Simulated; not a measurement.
# P₂O₅: Electrostatic potentials at the O nuclei

Cell: a computed structure from the Materials Project (it need not be an observed phase), atoms as given.

Space group Fdd2 (No. 43); a = 8.1282, b = 16.3028, c = 5.2384 Å.

| site | Wyckoff | site symmetry | x | y | z |
| --- | --- | --- | --- | --- | --- |
| P | 16b | 1 | 0.4184 | 0.5749 | 0.3954 |
| O5 | 16b | 1 | 0.3343 | 0.5552 | 0.6306 |
| O9 | 8a | ..2 | 0.7500 | 0.2500 | 0.0002 |
| O11 | 16b | 1 | 0.5679 | 0.6367 | 0.4209 |

One atom of each set is listed; the run and its k-mesh use a cell of 14 atoms with edges of 8.56, 4.84, 9.11 Å.

Level of theory: DFT, r2SCAN, plane waves and PAW, scalar-relativistic, 500 eV cutoff, Γ-centred 5×5×5 k-points, Fermi–Dirac smearing 0.02 eV.

The potential at a nucleus is that of all electrons and the other nuclei. A higher potential binds the core electrons more strongly, so differences between sites of one element are the initial-state part of core-level shifts.

(1) Rank the O sites by the potential at the nucleus, lowest first, and give each against the lowest.
A. O5: 1 P at 1.44 Å
B. O11: 2 P at 1.56–1.58 Å, angle 136°
C. O9: 2 P at 1.58 Å, angle 123°

Answers

(1) A (0.00 V), C (2.60 V), B (2.73 V).

Time and hardware: the run behind this (14 atoms in its input) took 58 s of wall time on one thread of AMD EPYC 7R13 (Zen 3). Command: `dft run input.yaml --threads 1 --pin off --max-ram 2560MiB --backend cpu --events-out ev --progress --plain --runs-dir out`. The host was shared, so the time is rough. The program was a development build.
